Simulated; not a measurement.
A 6-atom cell of OsSb2 (Pnnm) from a materials database, relaxed with r2SCAN, was run in a plane-wave code under altered settings. All numbers are computed, without spin polarisation but where a row says otherwise.

```
Sb Os
1.0
     5.96715    0.00000    0.00000
     0.00000    6.72284    0.00000
     0.00000    0.00000    3.24233
Sb Os
4 2
Cartesian
  1.8981 5.7741 1.6212
  4.0691 0.9487 1.6212
  1.0855 2.4127 0.0000
  4.8817 4.3101 0.0000
  2.9836 3.3614 1.6212
  0.0000 0.0000 0.0000
```

The base run's other keys:
```yaml
kpoints:
  mp_grid: { grid: [2, 2, 4] }
hamiltonian:
  xc: hse06
scf:
  occupations: { method: fixed }
  n_extra_bands: 5
```

It takes 17 iterations with 2559 plane waves at 420 eV and 12 k points, and leaves a mean stress of -2.65 GPa. The gap over this mesh is 0.818 eV. It ran on 4 threads of Arm Neoverse N1, with other jobs on the host.

Outcomes, with energy and stress as changes against the base:
```
                                  setting    outcome  ΔF (meV/atom)  Δ mean stress (GPa)  gap on the mesh (eV)  iterations  wall time
 PBE hybrid, exx coeff 0.2, omega 0.3 1/Å  converged              –                 +1.4                 0.589          18       51 s
PBE hybrid, exx coeff -0.2, omega 0.3 1/Å    refused              –                    –                     –           –     0.04 s
                       basis.ecutwfc: 500  converged           -1.7                  0.0                 0.818          17       66 s
```
A dash marks a value that wasn't obtained or can't be compared. Stress is positive in compression. The base took 50 s. The base's mesh is coarse for a hybrid, so its own values aren't converged.

- PBE hybrid, exx coeff 0.2, omega 0.3 1/Å. That is 20 % exact exchange, screened with ω = 0.3 1/Å, against HSE06's 25 % screened at 0.208 1/Å. The mean stress moves by +1.4 GPa and the gap on the mesh by -0.229 eV (to 0.589). Totals of different functionals aren't comparable.
- PBE hybrid, exx coeff -0.2, omega 0.3 1/Å. The program doesn't start. Error: invalid value for `hamiltonian.xc.exx.coeff`: must be finite and in (0, 1]; got -0.2
- basis.ecutwfc: 500. 3315 plane waves in place of 2559. The free energy moves by -1.7 meV an atom, the mean stress by 0.0 GPa and the gap on the mesh by 0.000 eV (to 0.818). The base cutoff was converged to that degree.

Spin-orbit coupling is left out, which matters wherever the heavy atoms make up the band edges.

The program warns that its thresholds are loose for a hybrid's stress.

The meshes of the hybrids are coarse, so their gaps aren't converged to the digits shown.
